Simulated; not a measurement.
# CuAsSe2: LAPW beside PAW, part 2 of 2

The same cell of CuAsSe2 is computed with full-potential LAPW, PAW on the default files and all-electron PAW on datasets made for the crystal, to set the results side by side.

DFT PBEsol; a Materials Project cell. «Crystal datasets» are all-electron PAW datasets made for this crystal.

## (3) PAW on the default files

Input file input.yaml:

```yaml
crystal:
  lattice:
    - [2.1956190066, 1.2676412245, 5.8571481732]
    - [-2.1956190066, 1.2676412245, 5.8571481732]
    - [0.0, -2.535282449, 5.8571481732]
  atoms:
    - { symbol: Cu, position: [0.492377, 0.492377, 0.492377] }
    - { symbol: As, position: [0.995063, 0.995063, 0.995063] }
    - { symbol: Se, position: [0.131883, 0.131883, 0.131883] }
    - { symbol: Se, position: [0.631677, 0.631677, 0.631677] }
kpoints:
  mp_grid: { grid: [7, 7, 7] }
  band_path:
    path:
      - [0.0, 0.0, 0.0]
      - [-0.5, -0.5, -0.5]
      - [-0.5, -0.1978935778, -0.8021064222]
      - [-0.1978935778, 0.1978935778, -0.5]
      - [0.0, 0.0, -0.5]
      - [0.0, 0.0, 0.0]
      - [0.0, 0.3489467889, -0.3489467889]
      - [-0.3489467889, 0.0, -0.6510532111]
      - [-0.5, 0.0, -0.5]
    npoints: 8
scf:
  occupations: { method: fermi_dirac, width: 0.03 }
hamiltonian:
  xc: pbesol
  pseudopotentials: { kind: paw }
output:
  forces: true
  stress: true
  eigenvalues: true
  efg: { contact_densities: true }
  populations: true
  bader: true
  dos: { projected: true, de: 0.2, e_range: [-14, 8] }
```

Log:

```text
basis.fft_grid_basis auto: the FFT boxes are laid along the combinations [[1, 0, -1], [0, 1, -1], [0, 0, 1]] of the cell's own vectors, 4.391, 4.391 and 6.382 Å long. The dense box has 30×30×45 points. Along the cell's own vectors, as sized, it would have 45×45×45, 2.25 times as many. Of the 6 symmetry operations that the crystal satisfies within crystal.symmetry.tolerance (time reversal apart; of a slab, those that keep its plane) the dense box along the cell's own vectors carries 6, and the one as laid loses 4 of those. basis.fft_grid_basis: typed keeps the cell's own vectors: state it where this run's energies or levels are differenced outside the engine with another run's, or held beside a run that keeps those vectors.
Engine: dft
Pseudopotentials: kind: paw
Pseudopotential: Cu, paw, valence charge 19, recommended cutoff 420 eV (normal)
Pseudopotential: As, paw, valence charge 15, recommended cutoff 420 eV (normal)
Pseudopotential: Se, paw, valence charge 16, recommended cutoff 420 eV (normal)
Functional definition: PBEsol
  exchange = pbesol_x
  correlation = pbesol_c
Crystal: 4 atoms, lattice volume = 97.812 Å³
Basis set: ecut = 420 eV, 1921 PW (Γ), FFT grids on a1−a3, a2−a3, a3, exchange–correlation on 60×60×90 points (8 copies of the dense FFT grid, shifted against one another)
Bands: 40, of which v1, the nominal top of the filled ones, is band 33 counted from 1 (32 counted from 0)
Symmetry: 6 space group operations
Space group: R3m (ITA 160), of the structure as read, at distance tolerance 4.6e-5 Å
k-points: 44 of 343 (time reversal used)
Non-local potential: Cu, projectors of the file, l = 0: 3, l = 1: 2, l = 2: 3, l = 3: 1
Non-local potential: As, projectors of the file, l = 0: 2, l = 1: 2, l = 2: 3, l = 3: 1
Non-local potential: Se, projectors of the file, l = 0: 2, l = 1: 2, l = 2: 3, l = 3: 1
PAW form: soft (Blöchl's): semilocal exchange-correlation on the pseudo side does not see the compensation charge
PAW frozen core: Cu, regenerated for the run's functional, and the local potential with it (the file was generated under x = pbe(κ = 0.804, μ = 0.2195149727645171), c = pbe(β = 0.06672455060314922))
PAW frozen core: As, regenerated for the run's functional, and the local potential with it (the file was generated under x = pbe(κ = 0.804, μ = 0.2195149727645171), c = pbe(β = 0.06672455060314922))
PAW frozen core: Se, regenerated for the run's functional, and the local potential with it (the file was generated under x = pbe(κ = 0.804, μ = 0.2195149727645171), c = pbe(β = 0.06672455060314922))
PAW one-centre angular grid: Cu, 590 points (default); XC on 64 Gauss nodes
PAW one-centre angular grid: As, 590 points (default); XC on 64 Gauss nodes
PAW one-centre angular grid: Se, 590 points (default); XC on 64 Gauss nodes
Initial density: superposition of atomic densities (neutral atoms: chi_scale 0, normalization atom), corrected by the library's trained network
Initial wavefunctions: pseudopotential atomic-orbital guess
Functional: x = pbesol(κ = 0.804, μ = 0.12345679012345678), c = pbesol(β = 0.046)
SCF iter   1: F=—  HF=-22250.106404 eV  |F-HF|=—  |Δ(HF+E_count)|=         —  Δρ=7.95e-3  dr2=4.08e-2  ethr=1.77e-3  ⟨swp⟩=6.4  Hψ=6678  notcnv=0  defer=1
preconditioner: auto → Resta (q_TF=auto, 2.555 Å⁻¹)  ε∞=6.1  [insulator: Δε(μ)=0.714 eV  Ē_g=8.773 eV  σ=0.030 eV  W_gap=1.00  n_scr=28 (ndim 8)  ℏωp=19.9 eV  f_vac=0.134  D(μ)=0.00/eV (n_scr^D=0)  ε∞_Penn≈6.1]
SCF iter   2: F=—  HF=-22250.109792 eV  |F-HF|=—  |Δ(HF+E_count)|=   3.39e-3  Δρ=8.53e-3  dr2=5.20e-2  ethr=6.19e-5  ⟨swp⟩=2.0  Hψ=3773  notcnv=0  defer=99
SCF iter   3: F=—  HF=-22250.099625 eV  |F-HF|=—  |Δ(HF+E_count)|=   1.02e-2  Δρ=1.79e-3  dr2=2.92e-3  ethr=6.19e-5  ⟨swp⟩=2.0  Hψ=3279  notcnv=0  defer=99
SCF iter   4: F=—  HF=-22250.099331 eV  |F-HF|=—  |Δ(HF+E_count)|=   2.95e-4  Δρ=4.22e-4  dr2=3.87e-4  ethr=4.43e-6  ⟨swp⟩=2.0  Hψ=1958  notcnv=0  defer=99
SCF iter   5: F=—  HF=-22250.099353 eV  |F-HF|=—  |Δ(HF+E_count)|=   2.20e-5  Δρ=2.52e-4  dr2=6.84e-5  ethr=5.87e-7  ⟨swp⟩=2.0  Hψ=2205  notcnv=0  defer=99
SCF iter   6: F=—  HF=-22250.099375 eV  |F-HF|=—  |Δ(HF+E_count)|=   2.26e-5  Δρ=7.74e-5  dr2=6.55e-6  ethr=1.04e-7  ⟨swp⟩=2.0  Hψ=2152  notcnv=0  defer=99
SCF iter   7: F=—  HF=-22250.099378 eV  |F-HF|=—  |Δ(HF+E_count)|=   3.04e-6  Δρ=3.84e-5  dr2=1.65e-6  ethr=9.92e-9  ⟨swp⟩=2.0  Hψ=2497  notcnv=0  defer=99
SCF iter   8: F=—  HF=-22250.099378 eV  |F-HF|=—  |Δ(HF+E_count)|=   1.11e-7  Δρ=8.80e-6  dr2=1.51e-7  ethr=2.49e-9  ⟨swp⟩=2.0  Hψ=2937  notcnv=0  defer=99
SCF iter   9: F=-22250.099378 eV  HF=-22250.099378 eV  |F-HF|=4.05e-8  |Δ(HF+E_count)|=   7.96e-8  Δρ=9.26e-6  dr2=7.84e-8  ethr=1.52e-10  ⟨swp⟩=8.4  Hψ=7293  notcnv=0
SCF 1 converged in 9 iterations: F = -22250.099378 eV  dr2 = 7.84e-8
NSCF: frozen V_eff on 65 k-points
SCF converged after 9 iterations
Free energy (F): -22250.099378 eV
Harris-Foulkes:  -22250.099378 eV  (|F-HF|=4.05e-8)
Internal energy: -22250.099378 eV  (E = F + TS)
E sigma→0 (E₀):  -22250.099378 eV
Entropy (-TS):   -0.000001 eV (-0.000 meV/atom)
Fermi energy:    8.068790 eV
--- Per-component energies (eV) ---
  E_band       = -1581.208592
  E_kinetic    = 635.797126
  E_local      = -12558.654218  (includes V_loc(G=0)·N_el)
  E_nonlocal   = -1449.765752
  E_hartree    = 5988.698038
  E_xc         = -370.464474
  E_vxc        = -385.500615  (∫ρ·V_xc dr)
  E_paw        = -7164.379835  (= ΣΔE_a)
  E_vpaw       = 199.543541  (= ΣTr[D̂ρ^β])
  E_aug_tail   = -0.000939  (compensation charges beyond the density's cutoff)
  E_ewald      = -7334.518856
  E_core_change = 3.189532  (= ΣΔE_core)
  E_smearing   = -0.000001  (= −TS)
  E_closure    = -0.000000  (closes the sum)
  Σ components = -22250.099378   (vs F -22250.099378, Δ=0.00e0)
--- Forces (eV/Å), atoms counted from 1 ---
  atom   1  Cu     0.00000000     0.00000000     0.11190007
  atom   2  As     0.00000000    -0.00000000     0.08317943
  atom   3  Se     0.00000000    -0.00000000    -0.07223486
  atom   4  Se     0.00000000     0.00000000    -0.12287107
  max |Σ_I F_I| component: 2.64e-5 eV/Å
--- Stress (GPa, compression-positive) ---
       -2.908016       0.000000       0.000000
        0.000000      -2.908016      -0.000000
        0.000000      -0.000000      -2.987533
  P = ⅓ Tr σ = -2.9345 GPa (-29.345 kbar)
--- PAW observables at the nuclei: V_zz in 10²¹ V/m², potentials from the cell's mean, atoms counted from 1 ---
  atom   1  Cu V_zz =    +1.145360   η = 0.0000   by run symmetry: allowed
            electrostatic potential = -3754.073343 V   contact ρ = 147240.005124 e/Å³
  atom   2  As V_zz =    -7.180925   η = 0.0000   by run symmetry: allowed
            electrostatic potential = -4511.881604 V   contact ρ = 235098.057871 e/Å³
  atom   3  Se V_zz =   +27.004318   η = 0.0000   by run symmetry: allowed
            electrostatic potential = -4708.548175 V   contact ρ = 262401.763845 e/Å³
  atom   4  Se V_zz =   -25.232303   η = 0.0000   by run symmetry: allowed
            electrostatic potential = -4708.264842 V   contact ρ = 262416.691966 e/Å³
--- Band table (eV; the first three rows and the last of 44) ---
  k-point 0: bands = ["-103.4282", "-61.0399", "-60.9516", "-60.9516", "-40.5407", "-40.5407", "-40.4273", "-40.4273", "-40.3938", "-40.1889", "-40.1440", "-40.1440", "-40.0283", "-40.0283", "-28.7910", "-28.7910", "-28.7445", "-28.7445", "-28.7402", "-7.2919", "-5.1875", "-1.2429", "3.1292", "3.5666", "3.5666", "4.7084", "4.7084", "5.0065", "5.9834", "5.9834", "7.3472", "7.6613", "7.6613", "8.4906", "8.4906", "8.9750", "10.9142", "12.8706", "12.8706", "13.9157"]
  k-point 1: bands = ["-103.4282", "-61.0399", "-60.9516", "-60.9516", "-40.5407", "-40.5407", "-40.4273", "-40.4273", "-40.3937", "-40.1889", "-40.1440", "-40.1440", "-40.0283", "-40.0283", "-28.7910", "-28.7909", "-28.7445", "-28.7445", "-28.7402", "-7.1563", "-5.1899", "-1.5430", "2.5843", "3.3897", "4.1092", "4.7136", "4.8348", "4.9679", "6.0111", "6.0165", "7.0154", "7.1383", "7.4179", "8.6496", "8.9641", "9.8906", "10.7669", "12.7973", "13.3268", "14.6263"]
  k-point 2: bands = ["-103.4282", "-61.0399", "-60.9516", "-60.9516", "-40.5407", "-40.5407", "-40.4273", "-40.4273", "-40.3937", "-40.1889", "-40.1440", "-40.1440", "-40.0283", "-40.0283", "-28.7910", "-28.7906", "-28.7446", "-28.7445", "-28.7400", "-6.7773", "-5.2536", "-2.2160", "2.4762", "3.0490", "3.7904", "4.5274", "4.7696", "5.5558", "6.0566", "6.1025", "6.4168", "6.9178", "6.9569", "9.1951", "10.0648", "10.5095", "11.0838", "13.2077", "14.3783", "14.7759"]
  k-point 43: bands = ["-103.4282", "-61.0399", "-60.9516", "-60.9516", "-40.5407", "-40.5407", "-40.4273", "-40.4273", "-40.3937", "-40.1889", "-40.1440", "-40.1440", "-40.0283", "-40.0283", "-28.7910", "-28.7909", "-28.7445", "-28.7445", "-28.7402", "-6.9876", "-5.5469", "-1.3465", "3.1486", "3.3727", "4.0481", "4.6804", "4.7315", "4.9293", "6.0319", "6.0509", "6.4759", "7.0870", "7.2541", "8.6873", "9.2380", "10.1433", "10.7537", "13.1573", "13.7953", "14.3131"]
--- Löwdin populations: 4 sites ---
  site symbol       q [e]
     0     Cu     18.4552
     1     As     14.7329
     2     Se     16.4023
     3     Se     16.1533
  spilling = 0.003882 (of n_electrons = 66.000000)
--- Bader charges: 4 sites ---
  site symbol  charge [e]  shift [e]
     0     Cu      0.3600     0.0028
     1     As      0.4611     0.0024
     2     Se     -0.4754     0.0034
     3     Se     -0.3457     0.0018
  estimated error of the sums over rays = 4.3e-4 e
```

Wall time 60 s (1 thread, shared host).

In short: pressure -2.93 GPa; gap 0.32 eV, indirect from H0–L to T–H2; largest force 0.123 eV/Å; Vzz Cu1 1.15 (η = 0.00), As2 -7.18 (η = 0.00), Se3 27.00 (η = 0.00), Se4 -25.23 (η = 0.00) (10²¹ V/m²).

```
atom  Bader charge (e)  basin volume (Å³)
 Cu1             +0.36              17.89
 As2             +0.46              22.47
 Se3             -0.48              29.80
 Se4             -0.35              27.65
```

## (4) All-electron PAW on datasets made for the crystal

input.yaml: that of step 3 with these lines changed.

```diff
@@ -28,3 +28,3 @@
   xc: pbesol
-  pseudopotentials: { kind: paw }
+  pseudopotentials: { kind: all_electron, datasets: crystal }
 output:
@@ -34,4 +34 @@
   efg: { contact_densities: true }
-  populations: true
-  bader: true
-  dos: { projected: true, de: 0.2, e_range: [-14, 8] }
```

Log, cut to the lines that bear on the results:

```text
[...]
Pseudopotentials: kind: all_electron
Pseudopotential: Cu, paw, valence charge 11, recommended cutoff 220 eV (normal), Koelling and Harmon's equation, gaussian nucleus
Pseudopotential: As, paw, valence charge 15, recommended cutoff 220 eV (normal), Koelling and Harmon's equation, gaussian nucleus
Pseudopotential: Se, paw, valence charge 16, recommended cutoff 220 eV (normal), Koelling and Harmon's equation, gaussian nucleus
Functional definition: PBEsol
[...]
Crystal: 4 atoms, lattice volume = 97.812 Å³
Basis set: ecut = 220 eV, 729 PW (Γ), FFT grids on a1−a3, a2−a3, a3, exchange–correlation on 48×48×72 points (8 copies of the dense FFT grid, shifted against one another)
Bands: 18, of which v1, the nominal top of the filled ones, is band 14 counted from 1 (13 counted from 0)
Symmetry: 6 space group operations
[...]
  It holds what live shells' own plane waves past their cutoff add
--- PAW observables at the nuclei: V_zz in 10²¹ V/m², potentials from the cell's mean, atoms counted from 1 ---
  atom   1  Cu V_zz =    +1.168294   η = 0.0000   by run symmetry: allowed
            electrostatic potential = -3752.594838 V   contact ρ = 147310.343491 e/Å³
  atom   2  As V_zz =    -7.239775   η = 0.0000   by run symmetry: allowed
            electrostatic potential = -4510.225254 V   contact ρ = 235167.160179 e/Å³
  atom   3  Se V_zz =   +27.208820   η = 0.0000   by run symmetry: allowed
            electrostatic potential = -4706.907394 V   contact ρ = 262469.739645 e/Å³
  atom   4  Se V_zz =   -25.427502   η = 0.0000   by run symmetry: allowed
            electrostatic potential = -4706.617911 V   contact ρ = 262484.688578 e/Å³
--- Band table (eV; the first three rows and the last of 44) ---
  k-point 0: bands = ["-6.8665", "-4.7632", "-0.8171", "3.5525", "3.9914", "3.9914", "5.1314", "5.1314", "5.4315", "6.4093", "6.4093", "7.7730", "8.0847", "8.0847", "8.9150", "8.9150"]
[...]
```

Wall time 64 s (1 thread, shared host).

Result: pressure -2.93 GPa; gap 0.32 eV, indirect from H0–L to T–H2; largest force 0.123 eV/Å; Vzz Cu1 1.17 (η = 0.00), As2 -7.24 (η = 0.00), Se3 27.21 (η = 0.00), Se4 -25.43 (η = 0.00) (10²¹ V/m²).

```
atom  contact density (e/Å³)
 Cu1                147310.3
 As2                235167.2
 Se3                262469.7
 Se4                262484.7
```

## (5) The methods compared

Highest filled and lowest empty level at the labelled points (eV from each run's valence-band top):

```csv
point,LAPW top,LAPW bottom,PAW top,PAW bottom,crystal datasets top,crystal datasets bottom
Γ,-0.35,0.49,-0.34,0.49,-0.35,0.49
T,-0.74,0.97,-0.74,0.97,-0.74,0.97
H2,-0.16,0.62,-0.15,0.62,-0.16,0.62
H0,-0.16,0.62,-0.15,0.62,-0.16,0.62
L,-1.18,2.04,-1.17,2.04,-1.18,2.04
Γ,-0.35,0.49,-0.34,0.49,-0.35,0.49
S0,-0.06,0.69,-0.06,0.69,-0.06,0.69
S2,-0.06,0.69,-0.06,0.69,-0.06,0.69
F,-0.69,0.85,-0.69,0.85,-0.69,0.85
```

| method | pressure (GPa) | gap (eV) | largest force (eV/Å) | Vzz Cu1 (10²¹ V/m²) | Vzz As2 (10²¹ V/m²) | Vzz Se3 (10²¹ V/m²) | SCF cycles, all passes |
| --- | --- | --- | --- | --- | --- | --- | --- |
| LAPW | -2.92 | 0.32 | 0.123 | – | – | – | 13 |
| PAW | -2.93 | 0.32 | 0.123 | 1.15 | -7.18 | 27.00 | 9 |
| crystal datasets | -2.93 | 0.32 | 0.123 | 1.17 | -7.24 | 27.21 | 12 |

## (6) Results

The summary covers parts 1 to 2.

| quantity | value |
| --- | --- |
| pressure | LAPW -2.92, PAW -2.93, crystal datasets -2.93 GPa |
| gap (LAPW) | 0.32 eV, indirect from H0–L to T–H2 |
| largest force | LAPW 0.123, PAW 0.123, crystal datasets 0.123 eV/Å |
| Bader charges (PAW) | Cu1 +0.36, As2 +0.46, Se3 -0.48, Se4 -0.35 e |

In words: The pressure of -2.9 GPa pushes the cell to shrink, with the atoms held in place. A gap opens: 0.32 eV, indirect from H0–L to T–H2. It is the Kohn-Sham gap of a semilocal functional, which mostly lies below the gap found in experiment. The field gradient at Se3, the largest by crystal datasets, is 27.00 by PAW and 27.21 by crystal datasets (10²¹ V/m²), within 5 %. In pressure, PAW differs from LAPW by -0.01 GPa and less than 0.01 eV in the gap. The forces differ by at most 1 meV/Å in a component, on a largest force of 0.123 eV/Å. LAPW took about 2.3 times as long as PAW (2.3 min against 60 s, on a shared host and with the outputs that each input asks for).
